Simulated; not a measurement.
# BaO (P6_3/mmc): reference runs, part 2 of 2

The steps go on from the part before.

### Step 10. Single point, PBE, 22.27 Å³/atom (volume scaled by 1.06)

input.yaml

```yaml
crystal:
  lattice:
    - [3.8935276414, 0.0, 0.0]
    - [-1.9467638207, 3.3718938478, 0.0]
    - [0.0, 0.0, 6.7847068171]
  atoms:
    - { symbol: Ba, position: [0.6666666667, 0.3333333333, 0.75] }
    - { symbol: Ba, position: [0.3333333333, 0.6666666667, 0.25] }
    - { symbol: O, position: [0.0, 0.0, 0.0] }
    - { symbol: O, position: [0.0, 0.0, 0.5] }
hamiltonian:
  xc: pbe
  pseudopotentials: { kind: paw }
kpoints:
  mp_grid: { grid: [8, 8, 4] }
scf:
  occupations: { method: fermi_dirac, width: 0.05 }
output:
  forces: true
  stress: true
  eigenvalues: true
```

Potentials or basis: built-in PAW.

Command:

```
$ dft run input.yaml --threads 2 --pin off --max-ram 5120MiB --backend cpu --events-out ev --progress --plain --runs-dir out
```

Standard output:

```text
Warning: RAYON_NUM_THREADS=2 ignored (pool sized by the plan → 2); use --threads N
Engine: dft, x86_64-unknown-linux-gnu
Pseudopotentials: kind: paw
Pseudopotential: Ba, paw, valence charge 10, recommended cutoff 420 eV (normal), Ba.paw
Pseudopotential: O, paw, valence charge 6, recommended cutoff 420 eV (normal), O.paw
Functional definition: PBE
  parameter kappa = 0.804
  parameter beta = 0.06672455060314922
  exchange = pbe_x(kappa = kappa, mu = beta*pi^2/3)
  correlation = pbe_c(beta = beta)
Crystal: 4 atoms, lattice volume = 89.073 Å³
Basis set: ecut = 420 eV, 1751 PW (Γ), exchange–correlation on 54×54×96 points (8 copies of the dense FFT grid, shifted against one another)
Bands: 20, of which v1, the nominal top of the filled ones, is band 16 counted from 1 (15 counted from 0)
Symmetry: 24 space group operations
Space group: P63/mmc (ITA 194), of the structure as read, at distance tolerance 4.5e-5 Å
k-points: 30 of 256
Non-local potential: Ba, projectors of the file, l = 0: 3, l = 1: 2, l = 2: 2, l = 3: 2
Non-local potential: O, projectors of the file, l = 0: 2, l = 1: 2, l = 2: 1
PAW form: soft (Blöchl's): semilocal exchange-correlation on the pseudo side does not see the compensation charge
PAW one-centre angular grid: Ba, 194 points (default); XC on 64 Gauss nodes
PAW one-centre angular grid: O, 110 points (default); XC on 64 Gauss nodes
Initial density: superposition of atomic densities (neutral atoms: chi_scale 0, normalization atom), corrected by the library's trained network
Initial wavefunctions: pseudopotential atomic-orbital guess
Functional: x = pbe(κ = 0.804, μ = 0.2195149727645171), c = pbe(β = 0.06672455060314922)
SCF iter   1: F=—  HF=-13038.935120 eV  |F-HF|=—  |Δ(HF+E_count)|=         —  Δρ=2.42e-3  dr2=3.49e-3  ethr=1.77e-3  ⟨swp⟩=6.4  Hψ=3378  notcnv=0
preconditioner: auto → Resta (q_TF=auto, 2.300 Å⁻¹)  ε∞=4.1  [insulator: Δε(μ)=2.482 eV  Ē_g=11.825 eV  σ=0.050 eV  W_gap=1.00  n_scr=22 (ndim 8)  ℏωp=20.8 eV  f_vac=0.000  D(μ)=0.00/eV (n_scr^D=0)  ε∞_Penn≈4.1]
SCF iter   2: F=—  HF=-13038.935635 eV  |F-HF|=—  |Δ(HF+E_count)|=   5.15e-4  Δρ=1.68e-3  dr2=1.70e-3  ethr=1.09e-5  ⟨swp⟩=2.0  Hψ=1212  notcnv=0
SCF iter   3: F=—  HF=-13038.935526 eV  |F-HF|=—  |Δ(HF+E_count)|=   1.09e-4  Δρ=7.24e-4  dr2=2.09e-4  ethr=5.32e-6  ⟨swp⟩=2.0  Hψ=780  notcnv=0
SCF iter   4: F=—  HF=-13038.935749 eV  |F-HF|=—  |Δ(HF+E_count)|=   2.23e-4  Δρ=2.05e-4  dr2=4.28e-5  ethr=6.53e-7  ⟨swp⟩=2.0  Hψ=1020  notcnv=0
SCF iter   5: F=—  HF=-13038.935737 eV  |F-HF|=—  |Δ(HF+E_count)|=   1.19e-5  Δρ=4.79e-5  dr2=2.66e-6  ethr=1.34e-7  ⟨swp⟩=2.0  Hψ=798  notcnv=0
SCF iter   6: F=-13038.935739 eV  HF=-13038.935739 eV  |F-HF|=4.24e-8  |Δ(HF+E_count)|=   1.81e-6  Δρ=5.19e-6  dr2=3.30e-8  ethr=3.13e-10  ⟨swp⟩=4.9  Hψ=3429  notcnv=0
SCF 1 converged in 6 iterations: F = -13038.935739 eV  dr2 = 3.30e-8
SCF converged after 6 iterations
Free energy (F): -13038.935739 eV
Harris-Foulkes:  -13038.935739 eV  (|F-HF|=4.24e-8)
Internal energy: -13038.935739 eV  (E = F + TS)
E sigma→0 (E₀):  -13038.935739 eV
Fermi energy:    9.349819 eV
--- Per-component energies (eV) ---
  E_band       = -47.595948
  E_kinetic    = 685.769708
  E_local      = -1170.018610  (includes V_loc(G=0)·N_el)
  E_nonlocal   = 209.670307
  E_hartree    = 415.761641
  E_xc         = -486.641504
  E_vxc        = -463.321411  (∫ρ·V_xc dr)
  E_paw        = -10766.390951  (= ΣΔE_a)
  E_vpaw       = -141.221625  (= ΣTr[D̂ρ^β])
  E_aug_tail   = 0.004723  (compensation charges beyond the density's cutoff)
  E_ewald      = -1927.091054
  E_smearing   = -0.000000  (= −TS)
  E_closure    = -0.000000  (closes the sum)
  Σ components = -13038.935739   (vs F -13038.935739, Δ=0.00e0)
--- Forces (eV/Å), atoms counted from 1 ---
  atom   1  Ba     0.00000000    -0.00000000     0.00000000
  atom   2  Ba    -0.00000000     0.00000000     0.00000000
  atom   3  O      0.00000000    -0.00000000     0.00000000
  atom   4  O     -0.00000000    -0.00000000     0.00000000
  max |Σ_I F_I| component: 1.16e-18 eV/Å
--- Stress (GPa, compression-positive) ---
       -3.542354       0.000000       0.000000
        0.000000      -3.542354       0.000000
        0.000000       0.000000      -4.055984
  P = ⅓ Tr σ = -3.7136 GPa (-37.136 kbar)
--- Band table (eV; the first three rows and the last of 30) ---
  k-point 0: bands = ["-17.9219", "-17.7541", "-7.4722", "-6.8870", "-2.5597", "-2.5597", "-2.5581", "-2.5135", "-2.4868", "-2.4868", "6.1489", "7.2419", "7.2419", "7.3353", "7.3353", "8.1035", "10.9676", "11.8286", "12.2421", "13.1861"]
  k-point 1: bands = ["-17.8980", "-17.7794", "-7.3863", "-6.9722", "-2.5589", "-2.5489", "-2.5489", "-2.5268", "-2.4974", "-2.4974", "6.3634", "7.2431", "7.2431", "7.3094", "7.3094", "7.6926", "11.4223", "11.9006", "12.4624", "13.4067"]
  k-point 2: bands = ["-17.8395", "-17.8395", "-7.1789", "-7.1789", "-2.5499", "-2.5499", "-2.5231", "-2.5231", "-2.5231", "-2.5231", "6.9461", "6.9461", "7.2638", "7.2638", "7.2638", "7.2638", "11.9469", "11.9469", "13.3696", "13.3696"]
  k-point 29: bands = ["-17.6566", "-17.6566", "-7.2158", "-7.2158", "-3.5390", "-3.5390", "-2.9066", "-2.9066", "-2.6995", "-2.6995", "6.4820", "6.4820", "7.2996", "7.2996", "7.9114", "7.9114", "12.3419", "12.3419", "13.4113", "13.4113"]
```

It took 2 s on 2 threads of Intel Xeon at 2.70GHz, shared host; peak memory 0.39 GiB.

Results:

- Free energy: -13038.9357 eV
- Pressure: -3.7 GPa
- Band gap on the k mesh: 2.48 eV, indirect (least direct gap 2.57 eV)

Caveat: spin-orbit coupling is left out, which moves the levels of the heavy elements.

### Step 11. Equation of state, PBE

Potentials or basis: built-in PAW.

No new run: the results of the series are fitted here.

What came out:

| Item | Value |
| --- | --- |
| Equilibrium volume | 20.91 Å³/atom |
| Bulk modulus at fixed shape and positions | 68 GPa |
| Pressure derivative of the bulk modulus | 4.5 |

Energy against volume, from the lowest point:
```csv
volume (Å³/atom),energy (meV/atom)
19.747,14.91
20.168,5.74
20.588,0.94
21.008,0.00
21.428,2.53
21.848,8.17
22.268,16.62
```

Caveat: the cell was scaled at fixed shape and fractional positions, which overstates the stiffness of a crystal with free parameters, most of all of layers and chains. Spin-orbit coupling is left out, which matters for the levels of Ba.

### Step 12. Summary

| task | cell | gap on the mesh (eV) | pressure (GPa) |
| --- | --- | --- | --- |
| single point | as given | 2.52 | -0.3 |
| single point | atoms moved at random, drawn with an rms of 0.05 Å | 2.52 | -0.1 |
| equation of state | as given | - | - |

Alike in all rows: level PBE; potentials or basis built-in PAW; no spin polarisation; k mesh 8 × 8 × 4; cutoff (eV) 420; smearing fermi-dirac 0.05 eV.

Caveats: spin-orbit coupling is left out, which moves the levels of the heavy elements (some runs); the cell was scaled at fixed shape and fractional positions, which overstates the stiffness of a crystal with free parameters, most of all of layers and chains (some runs).

Absolute energies hang on the potentials; compare differences alone.
